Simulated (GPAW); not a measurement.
Crystal: TePd.

```
Te Pd
1.0
     4.15210    0.00000    0.00000
    -2.07605    3.59582    0.00000
     0.00000    0.00000    5.67190
Te Pd
2 2
Direct
  0.66667 0.33333 0.75000
  0.33333 0.66667 0.25000
  0.00000 0.00000 0.50000
  0.00000 0.00000 0.00000
```

Base run:

- Program: GPAW 26.7.0
- Functional: PBEsol
- Potentials or basis: PAW data sets generated in the run's folder for this functional
- Cutoff: 600 eV
- Basis: pw
- k mesh: 6 × 6 × 4
- Occupations: fermi-dirac, width 0.05 eV
- Spin: no spin polarisation

Its results: pressure -1.2 GPa.

Task: The run is repeated on the same cell with these changes: functional from PBEsol to LDA; potentials or basis from PAW data sets generated in the run's folder for this functional to the program's PAW data sets (release 1.2.1) made for this functional. What comes out?

Result: Pressure -4.1 GPa.

Not every run made on this cell is shown here.

Wall time of the runs with 4 atoms in the input: LDA band structure, 3 min on one thread of Arm Neoverse V2; PBEsol band structure, 3.9 min on one thread of Arm Neoverse V1. This isn't a like-for-like benchmark. The hosts were shared, so the times are rough.
